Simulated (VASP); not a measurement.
# AlP, band structure: which settings are enough?

AlP, F-43m (no. 216), 2 atoms in the cell. RPBE; PAW potentials P, Al (PBE set). VASP 6.6.1.

Wanted: band energies at the path's corners within 0.02 eV; smallest gap over path and mesh within 0.01 eV.

What the run is for: bands; Accuracy asked: standard; Route: fixed density (ICHARG 11).

Band energies at the path's corners: counted from the valence top.

POSCAR:
```
AlP
1.0
    0.0000000000      2.7255000000      2.7255000000
    2.7255000000      0.0000000000      2.7255000000
    2.7255000000      2.7255000000      0.0000000000
P Al
1 1
Direct
    0.7500000000      0.7500000000      0.7500000000
    0.0000000000      0.0000000000      0.0000000000
```

The series start from Plane-wave cutoff (eV): 290; k-point mesh: 6 × 6 × 6; k points a path segment: 12; Electronic threshold (eV): 1e-6; Precision mode (PREC): Accurate; Bands in all (NBANDS): 16; Aspherical gradient terms in the spheres (LASPH): yes. Each series keeps the choices made before it, and each single choice may use up half of a tolerance. Times cover all steps of a run.

## Plane-wave cutoff (eV)

| Plane-wave cutoff (eV) | Band energies at the path's corners, largest deviation (eV) | Smallest gap over path and mesh (eV) | Time (s) |
|---|---|---|---|
| 200 | 0.029 | 1.648 | 11 |
| 260 | 0.012 | 1.651 | 14 |
| 290 | 0.006 | 1.648 | 16 |
| 330 | 0.002 | 1.647 | 18 |
| 410 | 0.000 | 1.646 | 39 |
| 510 (reference) | 0.000 | 1.647 | 39 |

Chosen: 290, the loosest value from which every tighter one stays within half of the tolerance.

## k-point mesh

| k-point mesh | Band energies at the path's corners, largest deviation (eV) | Smallest gap over path and mesh (eV) | Time (s) |
|---|---|---|---|
| 2 × 2 × 2 | 0.208 | 1.526 | 15 |
| 3 × 3 × 3 | 0.068 | 1.602 | 15 |
| 4 × 4 × 4 | 0.024 | 1.633 | 15 |
| 5 × 5 × 5 | 0.008 | 1.644 | 16 |
| 6 × 6 × 6 | 0.003 | 1.648 | 16 |
| 7 × 7 × 7 | 0.001 | 1.649 | 18 |
| 9 × 9 × 9 (reference) | 0.000 | 1.650 | 20 |

Chosen: 6 × 6 × 6.

## Electronic threshold (eV)

| Electronic threshold (eV) | Band energies at the path's corners, largest deviation (eV) | Smallest gap over path and mesh (eV) | Time (s) |
|---|---|---|---|
| 0.001 | 0.007 | 1.629 | 8.5 |
| 0.0001 | 0.008 | 1.630 | 8.5 |
| 1e-5 | 0.000 | 1.648 | 9.8 |
| 1e-6 | 0.000 | 1.648 | 10 |
| 1e-7 (reference) | 0.000 | 1.648 | 11 |

Chosen: 1e-5.

## Precision mode (PREC)

| Precision mode (PREC) | Band energies at the path's corners, largest deviation (eV) | Smallest gap over path and mesh (eV) | Time (s) |
|---|---|---|---|
| SingleN | 0.005 | 1.652 | 4.5 |
| Normal | 0.000 | 1.648 | 5.9 |
| Accurate (reference) | 0.000 | 1.648 | 9.8 |

Chosen: SingleN.

## Bands in all (NBANDS)

| Bands in all (NBANDS) | Band energies at the path's corners, largest deviation (eV) | Smallest gap over path and mesh (eV) | Time (s) |
|---|---|---|---|
| 6 | 0.011 | 1.650 | 3.3 |
| 7 | 0.000 | 1.650 | 2.8 |
| 8 | 0.001 | 1.650 | 2.9 |
| 10 | 0.001 | 1.651 | 3.4 |
| 16 | 0.000 | 1.652 | 4.5 |
| 26 (reference) | 0.000 | 1.652 | 6.0 |

Chosen: 7.

## Aspherical gradient terms in the spheres (LASPH)

| Aspherical gradient terms in the spheres (LASPH) | Band energies at the path's corners, largest deviation (eV) | Smallest gap over path and mesh (eV) | Time (s) |
|---|---|---|---|
| yes | 0.000 | 1.650 | 2.8 |
| no | 0.000 | 1.650 | 2.3 |

Chosen: yes; no other choice that stays within half of the tolerance saves 30 % of the time.

Also changed on the way, by series that aren't shown: k points a path segment: 5.

## All choices together

| Input | Band energies at the path's corners, largest deviation (eV) | Smallest gap over path and mesh (eV) | Time (s) |
|---|---|---|---|
| the program's defaults (naive) | 0.025 | 1.612 | 5.6 |
| chosen settings | 0.008 | 1.650 | 2.8 |
| reference settings throughout | 0.000 | 1.649 | 148 |

The tolerance is met.

## The input

INCAR.step1:
```
GGA = RP ; ISMEAR = 0
SIGMA = 0.03 ; LWAVE = F
LCHARG = T ; NBANDS = 7
PREC = SingleN ; LASPH = T
LREAL = F ; ALGO = Normal
EDIFF = 1E-5 ; NELM = 120
GGA_COMPAT = F ; ENCUT = 290
EFERMI = MIDGAP
```

INCAR.step2, as INCAR.step1 but for:
```
- LCHARG = T
+ LCHARG = F
+ ICHARG = 11
```

KPOINTS.step1:
```
Automatic mesh
0
Gamma
  6 6 6
  0 0 0
```

KPOINTS.step2:
```
path GXWKGLUWLK,UX
5
line-mode
reciprocal
 0.0000000000  0.0000000000  0.0000000000  G
 0.5000000000  0.0000000000  0.5000000000  X

 0.5000000000  0.0000000000  0.5000000000  X
 0.5000000000  0.2500000000  0.7500000000  W

 0.5000000000  0.2500000000  0.7500000000  W
 0.3750000000  0.3750000000  0.7500000000  K

 0.3750000000  0.3750000000  0.7500000000  K
 0.0000000000  0.0000000000  0.0000000000  G

 0.0000000000  0.0000000000  0.0000000000  G
 0.5000000000  0.5000000000  0.5000000000  L

 0.5000000000  0.5000000000  0.5000000000  L
 0.6250000000  0.2500000000  0.6250000000  U

 0.6250000000  0.2500000000  0.6250000000  U
 0.5000000000  0.2500000000  0.7500000000  W

 0.5000000000  0.2500000000  0.7500000000  W
 0.5000000000  0.5000000000  0.5000000000  L

 0.5000000000  0.5000000000  0.5000000000  L
 0.3750000000  0.3750000000  0.7500000000  K

 0.6250000000  0.2500000000  0.6250000000  U
 0.5000000000  0.0000000000  0.5000000000  X
```

Commands (each step's output is kept before the next begins):
```
cat potpaw_PBE.64/P/POTCAR potpaw_PBE.64/Al/POTCAR > POTCAR
cp INCAR.step1 INCAR
cp KPOINTS.step1 KPOINTS
mpirun -np 1 vasp_std > vasp.out
cp INCAR.step2 INCAR
cp KPOINTS.step2 KPOINTS
mpirun -np 1 vasp_std > vasp.out
```

Limits: RPBE gaps are mostly well below measured ones.

The chosen input took VASP 6.6.1 2.8 s on 1 core (Intel Xeon Platinum 8259CL @ 2.50GHz (Skylake/Cascade Lake)), a shared host.

## An input that fails: fixed density asked without a density file

VASP's message: ERROR: charge density could not be read from file CHGCAR for ICHARG>10.

Changes against the starting input:
```
- LCHARG = True
- NELM = 120
+ LCHARG = False
+ NELM = 95
+ ICHARG = 11
```
